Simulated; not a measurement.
# TaSe2 (R3m): notebook

The runs below take TaSe2 through single point, with PBE.

All numbers are computed with an electronic-structure code; they aren't measurements. Logs are shortened: lines on timing, memory, paths and dates and some standing lists are left out, and cuts for length are marked.

### 1 Starting point

The structure is trigonal, space group R3m (No. 160). The conventional cell has a = 3.472 Å, b = 3.472 Å, c = 20.218 Å, α = 90.00°, β = 90.00°, γ = 120.00°. Ta (site symmetry 3m) has 6 Se at 2.60 to 2.61 Å as nearest neighbours. Se (site symmetry 3m) is surrounded by 3 Ta at 2.61 Å. Se (site symmetry 3m) is surrounded by 3 Ta at 2.60 Å.

Measurements of this composition are mostly on another form, of space group No. 194.

### 2 Single point, PBE

File input.yaml:

```yaml
crystal:
  lattice:
    - [1.7359040624, 1.0022246777, 6.73926787]
    - [-1.7359040624, 1.0022246777, 6.73926787]
    - [0.0, -2.0044493554, 6.73926787]
  atoms:
    - { symbol: Ta, position: [0.99993793, 0.99993793, 0.99993793] }
    - { symbol: Se, position: [0.58417106, 0.58417106, 0.58417106] }
    - { symbol: Se, position: [0.74889101, 0.74889101, 0.74889101] }
hamiltonian:
  xc: pbe
  pseudopotentials: { kind: paw }
kpoints:
  mp_grid: { grid: [9, 9, 9] }
scf:
  occupations: { method: gaussian, width: 0.017 }
output:
  forces: true
  stress: true
  eigenvalues: true
```

Potentials or basis: built-in PAW.

On the command line:

```
$ dft run input.yaml --threads 2 --pin off --max-ram 5632MiB --backend cpu --events-out ev --progress --plain --runs-dir out
```

The log of the run:

```text
Warning: RAYON_NUM_THREADS=2 ignored (pool sized by the plan → 2); use --threads N
basis.fft_grid_basis auto: the FFT boxes are laid along the combinations [[1, 0, -1], [0, 1, -1], [0, 0, 1]] of the cell's own vectors, 3.472, 3.472 and 7.031 Å long. The dense box has 24×24×48 points. Along the cell's own vectors, as sized, it would have 48×48×48, 4.00 times as many. Of the 6 symmetry operations that the crystal satisfies within crystal.symmetry.tolerance (time reversal apart; of a slab, those that keep its plane) the dense box along the cell's own vectors carries 6, and the one as laid loses 4 of those. basis.fft_grid_basis: typed keeps the cell's own vectors: state it where this run's energies or levels are differenced outside the engine with another run's, or held beside a run that keeps those vectors.
Engine: dft, aarch64-unknown-linux-gnu
Pseudopotentials: kind: paw
Pseudopotential: Ta, paw, valence charge 13, recommended cutoff 420 eV (normal), Ta.paw
Pseudopotential: Se, paw, valence charge 16, recommended cutoff 420 eV (normal), Se.paw
Functional definition: PBE
  parameter kappa = 0.804
  parameter beta = 0.06672455060314922
  exchange = pbe_x(kappa = kappa, mu = beta*pi^2/3)
  correlation = pbe_c(beta = beta)
Crystal: 3 atoms, lattice volume = 70.348 Å³
Basis set: ecut = 420 eV, 1373 PW (Γ), FFT grids on a1−a3, a2−a3, a3, exchange–correlation on 48×48×96 points (8 copies of the dense FFT grid, shifted against one another)
Bands: 27, of which v1, the nominal top of the filled ones, is band 23 counted from 1 (22 counted from 0)
Symmetry: 6 space group operations
Space group: R3m (ITA 160), of the structure as read, at distance tolerance 4.1e-5 Å
k-points: 85 of 729 (time reversal used)
Non-local potential: Ta, projectors of the file, l = 0: 3, l = 1: 2, l = 2: 2, l = 3: 1
Non-local potential: Se, projectors of the file, l = 0: 2, l = 1: 2, l = 2: 3, l = 3: 1
PAW form: soft (Blöchl's): semilocal exchange-correlation on the pseudo side does not see the compensation charge
PAW one-centre angular grid: Ta, 590 points (default); XC on 64 Gauss nodes
PAW one-centre angular grid: Se, 590 points (default); XC on 64 Gauss nodes
Initial density: superposition of atomic densities (neutral atoms: chi_scale 0, normalization atom), corrected by the library's trained network
Initial wavefunctions: pseudopotential atomic-orbital guess
Functional: x = pbe(κ = 0.804, μ = 0.2195149727645171), c = pbe(β = 0.06672455060314922)
SCF iter   1: F=—  HF=-20872.859302 eV  |F-HF|=—  |Δ(HF+E_count)|=         —  Δρ=3.75e-3  dr2=1.26e-2  ethr=1.77e-3  ⟨swp⟩=6.4  Hψ=9814  notcnv=0
preconditioner: auto → LDOS  [metal: Δε(μ)=0.013 eV  Ē_g=8.270 eV  σ=0.017 eV  W_gap=0.37  n_scr=22 (ndim 8)  ℏωp=18.3 eV  f_vac=0.103  D(μ)=2.98/eV (n_scr^D=28)  β→1.0]
SCF iter   2: F=—  HF=-20872.864478 eV  |F-HF|=—  |Δ(HF+E_count)|=   5.18e-3  Δρ=1.17e-3  dr2=7.88e-4  ethr=2.79e-5  ⟨swp⟩=2.0  Hψ=3892  notcnv=0  defer=36
SCF iter   3: F=—  HF=-20872.864566 eV  |F-HF|=—  |Δ(HF+E_count)|=   8.73e-5  Δρ=5.79e-4  dr2=7.42e-4  ethr=1.75e-6  ⟨swp⟩=2.0  Hψ=4437  notcnv=0  defer=36
SCF iter   4: F=—  HF=-20872.864466 eV  |F-HF|=—  |Δ(HF+E_count)|=   9.94e-5  Δρ=1.70e-4  dr2=2.47e-5  ethr=1.65e-6  ⟨swp⟩=2.0  Hψ=2955  notcnv=0  defer=36
SCF iter   5: F=—  HF=-20872.864465 eV  |F-HF|=—  |Δ(HF+E_count)|=   1.12e-6  Δρ=4.93e-5  dr2=3.26e-6  ethr=5.49e-8  ⟨swp⟩=2.0  Hψ=3965  notcnv=0  defer=36
SCF iter   6: F=-20872.864464 eV  HF=-20872.864464 eV  |F-HF|=4.85e-8  |Δ(HF+E_count)|=   6.91e-7  Δρ=1.13e-5  dr2=6.99e-8  ethr=2.22e-10  ⟨swp⟩=5.4  Hψ=11210  notcnv=0
SCF 1 converged in 6 iterations: F = -20872.864464 eV  dr2 = 6.99e-8
SCF converged after 6 iterations
Free energy (F): -20872.864464 eV
Harris-Foulkes:  -20872.864464 eV  (|F-HF|=4.85e-8)
Internal energy: -20872.864022 eV  (E = F + TS)
E sigma→0 (E₀):  -20872.864243 eV
Entropy (-TS):   -0.000443 eV (-0.148 meV/atom)
Fermi energy:    10.095914 eV
--- Per-component energies (eV) ---
  E_band       = -918.115820
  E_kinetic    = 603.100044
  E_local      = -6044.545625  (includes V_loc(G=0)·N_el)
  E_nonlocal   = -1177.430820
  E_hartree    = 2888.300681
  E_xc         = -427.335000
  E_vxc        = -401.006895  (∫ρ·V_xc dr)
  E_paw        = -12218.988004  (= ΣΔE_a)
  E_vpaw       = 325.164720  (= ΣTr[D̂ρ^β])
  E_aug_tail   = -0.001000  (compensation charges beyond the density's cutoff)
  E_ewald      = -4495.964298
  E_smearing   = -0.000443  (= −TS)
  E_closure    = 0.000000  (closes the sum)
  Σ components = -20872.864464   (vs F -20872.864464, Δ=0.00e0)
--- Forces (eV/Å), atoms counted from 1 ---
  atom   1  Ta     0.00000000     0.00000000    -0.01505237
  atom   2  Se    -0.00000000     0.00000000    -0.10494562
  atom   3  Se     0.00000000     0.00000000     0.11987797
  max |Σ_I F_I| component: 1.20e-4 eV/Å
--- Stress (GPa, compression-positive) ---
        0.435040       0.000000       0.000000
        0.000000       0.435040      -0.000000
        0.000000      -0.000000       1.371273
  P = ⅓ Tr σ = 0.7471 GPa (7.471 kbar)
--- Band table (eV; the first three rows and the last of 85) ---
  k-point 0: bands = ["-57.9984", "-37.0596", "-37.0596", "-37.0568", "-37.0568", "-37.0378", "-37.0378", "-37.0355", "-37.0355", "-37.0282", "-37.0252", "-24.4907", "-24.4254", "-24.4254", "-3.9939", "-2.6024", "4.2877", "8.1272", "8.1272", "9.1570", "9.1570", "9.6072", "10.5230", "13.2276", "13.2276", "13.4489", "13.4489"]
  k-point 1: bands = ["-57.9976", "-37.0596", "-37.0594", "-37.0568", "-37.0565", "-37.0379", "-37.0379", "-37.0356", "-37.0355", "-37.0281", "-37.0251", "-24.4860", "-24.4483", "-24.4307", "-3.8426", "-2.5468", "4.4980", "7.5837", "8.2628", "8.5408", "8.8846", "9.6912", "10.5018", "12.8724", "13.1726", "13.3011", "13.5453"]
  k-point 2: bands = ["-57.9954", "-37.0596", "-37.0587", "-37.0567", "-37.0559", "-37.0381", "-37.0379", "-37.0358", "-37.0356", "-37.0278", "-37.0248", "-24.5058", "-24.4739", "-24.4440", "-3.4308", "-2.3966", "5.0431", "6.4951", "7.5328", "8.3327", "8.6046", "9.3701", "10.1510", "12.5176", "13.0712", "13.5455", "14.1352"]
  k-point 84: bands = ["-57.9976", "-37.0596", "-37.0594", "-37.0568", "-37.0565", "-37.0379", "-37.0379", "-37.0355", "-37.0355", "-37.0281", "-37.0252", "-24.4860", "-24.4483", "-24.4307", "-3.7045", "-2.7698", "5.2548", "7.5531", "7.5680", "8.2400", "8.9210", "9.0567", "10.9473", "13.0531", "13.1951", "13.3051", "13.6260"]
```

Wall time 4.8 s (2 threads of Arm Neoverse V2, shared host); peak memory 0.39 GiB.

What came out:

```yaml
Free_energy: -20872.8645 eV
Pressure: 0.7 GPa
Largest_force: 0.120 eV/Å
Band_gap_on_the_k_mesh: none (metal or under the smearing width)
```

Forces on the atoms (eV/Å):
```
Ta   0.000  0.000 -0.015
Se   0.000  0.000 -0.105
Se   0.000  0.000  0.120
```

Stress tensor (GPa, compression positive):
```
0.44 0.00 0.00
0.00 0.44 0.00
0.00 0.00 1.37
```

### 3 Single point, PBE

Edit input.yaml of step 2 so:

```diff
@@ -15,3 +15,3 @@
 scf:
-  occupations: { method: gaussian, width: 0.017 }
+  occupations: { method: gaussian, width: 0.018 }
 output:
```

Potentials or basis: built-in PAW.

On the command line:

```
$ dft run input.yaml --threads 2 --pin off --max-ram 5632MiB --backend cpu --events-out ev --progress --plain --runs-dir out
```

It took 4.9 s on 2 threads of Arm Neoverse V2, shared host; peak memory 0.39 GiB.

It converged, with:

| Item | Value |
| --- | --- |
| Free energy | -20872.8645 eV |
| Pressure | 0.7 GPa |
| Largest force | 0.120 eV/Å |
| Band gap on the k mesh | none (metal or under the smearing width) |

Forces on the atoms (eV/Å):
```
Ta   0.000  0.000 -0.015
Se   0.000  0.000 -0.105
Se   0.000  0.000  0.120
```

Stress tensor (GPa, compression positive):
```
0.44 0.00 0.00
0.00 0.44 0.00
0.00 0.00 1.37
```

Levels at points of the mesh, in eV from the Fermi level:
```tsv
k point	band 19	band 20	band 21	band 22	band 23	band 24	band 25	band 26
(0.00, 0.00, 0.00)	-1.97	-0.94	-0.94	-0.49	0.43	3.13	3.13	3.35
```
